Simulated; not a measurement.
# ZrO2 (P2_1/c): settings compared, part 2 of 2

Earlier steps stand in the parts before.

## (3) Band structure, PBEsol

input.yaml

```yaml
crystal:
  lattice:
    - [5.1487, 0.0, 0.0]
    - [0.0, 5.2023, 0.0]
    - [-0.8477618041, 0.0, 5.2551587544]
  atoms:
    - { symbol: Zr, position: [0.2762, 0.4603, 0.709] }
    - { symbol: Zr, position: [0.7238, 0.9603, 0.791] }
    - { symbol: Zr, position: [0.7238, 0.5397, 0.291] }
    - { symbol: Zr, position: [0.2762, 0.0397, 0.209] }
    - { symbol: O, position: [0.0694, 0.1685, 0.8463] }
    - { symbol: O, position: [0.9306, 0.6685, 0.6537] }
    - { symbol: O, position: [0.9306, 0.8315, 0.1537] }
    - { symbol: O, position: [0.0694, 0.3315, 0.3463] }
    - { symbol: O, position: [0.449, 0.7441, 0.9792] }
    - { symbol: O, position: [0.551, 0.2441, 0.5208] }
    - { symbol: O, position: [0.551, 0.2559, 0.0208] }
    - { symbol: O, position: [0.449, 0.7559, 0.4792] }
hamiltonian:
  xc: pbesol
  pseudopotentials: { kind: paw }
kpoints:
  mp_grid: { grid: [5, 5, 5] }
  band_path:
    path:
      - [[0.0, 0.0, 0.0], [0.0, 0.0, 0.5], [-0.433986103, 0.0, 0.5714582014], [-0.5, 0.0, 0.5], [-0.5, 0.5, 0.5], [-0.566013897, 0.5, 0.4285417986], [-0.5, 0.5, 0.0], [-0.5, 0.0, 0.0], [-0.566013897, 0.0, 0.4285417986]]
      - [[-0.433986103, 0.5, 0.5714582014], [0.0, 0.5, 0.5], [0.0, 0.5, 0.0]]
      - [[0.0, 0.0, 0.5], [0.0, 0.5, 0.5]]
    npoints: 10
scf:
  occupations: { method: fermi_dirac, width: 0.05 }
  n_extra_bands: 30
output:
  forces: true
  stress: true
  eigenvalues: true
  fatbands: false
  write_density: true
  write_potential: true
  elf: true
  volumetric_format: npy
```

Potentials or basis: built-in PAW.

The run is started by

```
dft run input.yaml --threads 4 --pin off --max-ram 11264MiB --backend cpu --events-out ev --progress --plain --runs-dir out
```

Output:

```text
Warning: RAYON_NUM_THREADS=4 ignored (pool sized by the plan → 4); use --threads N
scf.n_extra_bands = 30 over 48 filled bands (N_el = 96.0): the run solves 78 bands
Engine: dft, x86_64-unknown-linux-gnu
Pseudopotentials: kind: paw
Pseudopotential: Zr, paw, valence charge 12, recommended cutoff 420 eV (normal), Zr.paw
Pseudopotential: O, paw, valence charge 6, recommended cutoff 420 eV (normal), O.paw
Functional definition: PBEsol
  exchange = pbesol_x
  correlation = pbesol_c
Crystal: 12 atoms, lattice volume = 140.760 Å³
Basis set: ecut = 420 eV, 2755 PW (Γ), exchange–correlation on 72×72×72 points (8 copies of the dense FFT grid, shifted against one another)
[... 49 lines left out ...]
  atom   2  Zr    -0.00851377    -0.14928316    -0.04073758
  atom   3  Zr    -0.00851377     0.14928316    -0.04073758
  atom   4  Zr     0.00851377     0.14928316     0.04073758
  atom   5  O     -0.03750162    -0.00678648    -0.01803555
  atom   6  O      0.03750162    -0.00678648     0.01803555
  atom   7  O      0.03750162     0.00678648     0.01803555
  atom   8  O     -0.03750162     0.00678648    -0.01803555
  atom   9  O      0.03600991    -0.10075836    -0.02775208
  atom  10  O     -0.03600991    -0.10075836     0.02775208
  atom  11  O     -0.03600991     0.10075836     0.02775208
  atom  12  O      0.03600991     0.10075836    -0.02775208
  max |Σ_I F_I| component: 4.16e-17 eV/Å
--- Stress (GPa, compression-positive) ---
       -1.926017       0.000000      -0.706108
        0.000000      -1.393700       0.000000
       -0.706108       0.000000      -2.065977
  P = ⅓ Tr σ = -1.7952 GPa (-17.952 kbar)
--- Band table (eV; the first three rows and the last of 39) ---
  k-point 0: bands = ["-37.0083", "-36.9450", "-36.9365", "-36.9364", "-15.7136", "-15.6525", "-15.6430", "-15.2917", "-15.2103", "-15.1554", "-15.0932", "-15.0601", "-15.0239", "-14.9853", "-14.9457", "-14.8664", "-7.1638", "-6.1628", "-5.9957", "-5.9032", "-5.3297", "-5.2470", "-5.0303", "-4.9243", "5.2881", "5.2887", "5.7781", "5.9034", "5.9263", "6.2680", "7.1390", "7.3052", "7.5636", "7.7602", "7.8213", "7.8684", "8.4803", "8.5249", "8.5762", "8.6185", "8.7339", "9.1858", "9.2787", "9.5582", "9.7884", "9.8849", "10.1724", "10.3862", "14.3516", "14.7131", "14.9908", "15.2635", "15.3541", "15.7524", "15.8502", "16.1705", "16.2205", "16.7305", "16.7552", "16.9045", "17.1292", "17.3473", "17.7173", "18.4296", "18.4557", "18.7792", "19.5419", "19.7156", "20.1566", "22.2808", "22.5434", "22.6616", "23.4838", "23.6806", "24.6063", "24.7420", "25.0046", "25.1889"]
  k-point 1: bands = ["-37.0022", "-36.9504", "-36.9371", "-36.9366", "-15.6760", "-15.6163", "-15.5840", "-15.3360", "-15.2694", "-15.1211", "-15.0878", "-15.0838", "-15.0282", "-14.9837", "-14.9549", "-14.9292", "-7.0024", "-6.1152", "-5.9785", "-5.8795", "-5.3860", "-5.3125", "-5.1191", "-4.9683", "5.3851", "5.4797", "5.8641", "6.0128", "6.1749", "6.4037", "7.0034", "7.2585", "7.3841", "7.6500", "7.8145", "7.9954", "8.1465", "8.3956", "8.4711", "8.7497", "8.8391", "8.9928", "9.1935", "9.5563", "9.6970", "9.8400", "10.0492", "10.2294", "14.4039", "14.7216", "14.7991", "15.2376", "15.5835", "15.7551", "16.0495", "16.1291", "16.3731", "16.5039", "16.9199", "17.1678", "17.2997", "17.5096", "17.7228", "18.4006", "18.4304", "18.8547", "19.3309", "19.7578", "20.0527", "21.3881", "22.7259", "22.9812", "23.7164", "23.7499", "24.4186", "25.0184", "25.2381", "25.3365"]
  k-point 2: bands = ["-36.9860", "-36.9661", "-36.9373", "-36.9370", "-15.5701", "-15.5278", "-15.4636", "-15.4111", "-15.3793", "-15.2016", "-15.0721", "-15.0629", "-15.0510", "-15.0232", "-14.9802", "-14.9746", "-6.5885", "-6.1116", "-6.0045", "-5.9386", "-5.4095", "-5.3022", "-5.2981", "-5.1166", "5.6595", "5.8957", "6.0271", "6.2422", "6.6912", "6.7079", "6.8503", "6.9005", "7.0022", "7.6145", "7.6592", "7.7716", "7.9114", "8.2552", "8.3007", "8.7465", "8.7830", "8.9995", "9.0656", "9.4926", "9.6628", "9.7287", "9.8608", "9.9825", "14.5196", "14.6573", "14.8149", "14.9830", "15.7870", "15.8066", "16.2641", "16.3107", "16.3901", "16.4281", "17.0307", "17.2351", "17.7931", "17.8475", "18.0599", "18.3345", "18.3942", "18.8401", "19.1602", "19.7365", "19.9186", "20.2089", "22.9905", "23.3903", "23.6480", "24.1439", "24.2565", "24.7949", "25.4543", "25.6828"]
  k-point 38: bands = ["-36.9755", "-36.9651", "-36.9445", "-36.9410", "-15.6477", "-15.6132", "-15.5415", "-15.4730", "-15.2666", "-15.1629", "-15.0922", "-15.0544", "-15.0009", "-14.9815", "-14.9500", "-14.9273", "-6.5014", "-6.2654", "-6.0141", "-5.9615", "-5.4088", "-5.3700", "-5.1179", "-5.0972", "5.8500", "6.0078", "6.2207", "6.2447", "6.3862", "6.6236", "6.7824", "6.8193", "7.2322", "7.5895", "7.7362", "8.0348", "8.0943", "8.1703", "8.5199", "8.7554", "8.8209", "9.0896", "9.1725", "9.1863", "9.4495", "9.5101", "9.6241", "9.7421", "14.4825", "14.6106", "14.8828", "15.1216", "15.5891", "15.6364", "15.7817", "15.9121", "16.1595", "16.3732", "16.9391", "17.2049", "17.5276", "17.6104", "18.2546", "18.7442", "18.9360", "19.1830", "19.5086", "19.7425", "20.4939", "21.0971", "21.4467", "21.8436", "23.1263", "23.3825", "24.0669", "24.4392", "26.1207", "26.3205"]
```

bands.tsv:

```text
[... 137 lines left out ...]
```

rho_z.tsv:

```text
# z_ang	rho[e/angstrom^3]
# format = dft-planar-average/11
# lattice	5.148700000	0.000000000	0.000000000
# lattice	0.000000000	5.202300000	0.000000000
# lattice	-0.847761804	0.000000000	5.255158754
# sites	12
# site	40	0.821007821	2.394618690	3.725907557
# site	40	3.056049473	4.995768690	4.156830575
# site	40	3.479930375	2.807681310	1.529251198
# site	40	1.244888723	0.206531310	1.098328180
# site	8	-0.360141035	0.876587550	4.447440854
# site	8	4.237198329	3.477737550	3.435297278
# site	8	4.661079231	4.325712450	0.807717901
# site	8	0.063739867	1.724562450	1.819861477
# site	8	1.481637941	3.871031430	5.145851452
# site	8	2.395419352	1.269881430	2.736886679
# site	8	2.819300254	1.331268570	0.109307302
# site	8	1.905518843	3.932418570	2.518272075
0.000000	6.337572e-1
0.147864	6.188903e-1
0.295728	5.920944e-1
0.443592	5.892884e-1
0.591456	6.266476e-1
0.739319	6.876663e-1
[... 28 lines left out ...]
5.027372	5.920944e-1
5.175236	6.188903e-1
```

Run time: 21 s. Hardware: 4 threads of Intel Xeon at 2.70GHz, shared host; peak memory 1 GiB.

What came out:

| Quantity | Value |
| --- | --- |
| Free energy | -21023.0699 eV |
| Pressure | -1.8 GPa |
| Largest force | 0.155 eV/Å |
| Band gap on the k mesh | 3.62 eV, indirect (least direct gap 3.67 eV) |
| Band gap along the path | 3.60 eV, indirect (least direct gap 3.65 eV) |

Forces in eV/Å, atoms in the order of the input:
```
Zr   0.009 -0.149  0.041
Zr  -0.009 -0.149 -0.041
Zr  -0.009  0.149 -0.041
Zr   0.009  0.149  0.041
O   -0.038 -0.007 -0.018
O    0.038 -0.007  0.018
O    0.038  0.007  0.018
O   -0.038  0.007 -0.018
O    0.036 -0.101 -0.028
O   -0.036 -0.101  0.028
O   -0.036  0.101  0.028
O    0.036  0.101 -0.028
```

Stress tensor (GPa, compression positive):
```
-1.93  0.00 -0.71
 0.00 -1.39  0.00
-0.71  0.00 -2.07
```

Levels at the corners of the path, in eV from the valence-band top:
```tsv
point	band 45	band 46	band 47	band 48	band 49	band 50	band 51	band 52
Γ	-0.60	-0.50	-0.21	0.00	3.97	4.33	4.60	4.88
Y	-0.76	-0.76	-0.47	-0.47	4.21	4.21	4.50	4.50
H	-1.01	-0.73	-0.63	-0.34	3.73	3.89	4.79	4.85
C	-0.94	-0.94	-0.48	-0.48	3.80	3.80	4.85	4.85
E	-1.01	-1.01	-0.70	-0.70	4.03	4.03	4.57	4.57
M1	-1.00	-1.00	-0.68	-0.68	4.05	4.05	4.60	4.60
A	-0.93	-0.93	-0.57	-0.57	4.24	4.24	4.57	4.57
X	-0.72	-0.56	-0.42	-0.07	3.60	4.49	4.53	4.71
H1	-1.01	-0.73	-0.63	-0.34	3.73	3.89	4.79	4.85
M	-1.00	-1.00	-0.68	-0.68	4.05	4.05	4.60	4.60
D	-0.89	-0.89	-0.65	-0.65	4.31	4.31	4.47	4.47
Z	-0.83	-0.83	-0.43	-0.43	4.46	4.46	4.85	4.85
Y	-0.76	-0.76	-0.47	-0.47	4.21	4.21	4.50	4.50
D	-0.89	-0.89	-0.65	-0.65	4.31	4.31	4.47	4.47
```

Caveat: the pressure holds a Pulay correction of +0.7 GPa for the finite cutoff; the PAW data sets come from PBE, with cores solved anew for the run's functional, which leaves a small shift of forces and pressure.

## (4) How close it comes

Step 2. Measured direct gap of ZrO2: 5.83 eV (direct; quoted in “The Role of Oxygen Vacancies in Phase Transition and the Optical Absorption Properties within Nanocrystalline ZrO2”, 2024, pmc:11173411). This calculation gives 3.61 eV (-2.22 eV). Spin-orbit coupling on Zr is left out. The value is that of LDA, without temperature or zero-point motion. Semilocal functionals fall short of measured gaps as a rule.

Step 3. Against the measured gap of ZrO2, 5.83 eV (direct; quoted in “The Role of Oxygen Vacancies in Phase Transition and the Optical Absorption Properties within Nanocrystalline ZrO2”, 2024, pmc:11173411), the calculated 3.60 eV is off by -2.23 eV. Spin-orbit coupling on Zr is left out. The value is that of PBEsol, without temperature or zero-point motion. Semilocal functionals fall short of measured gaps as a rule.
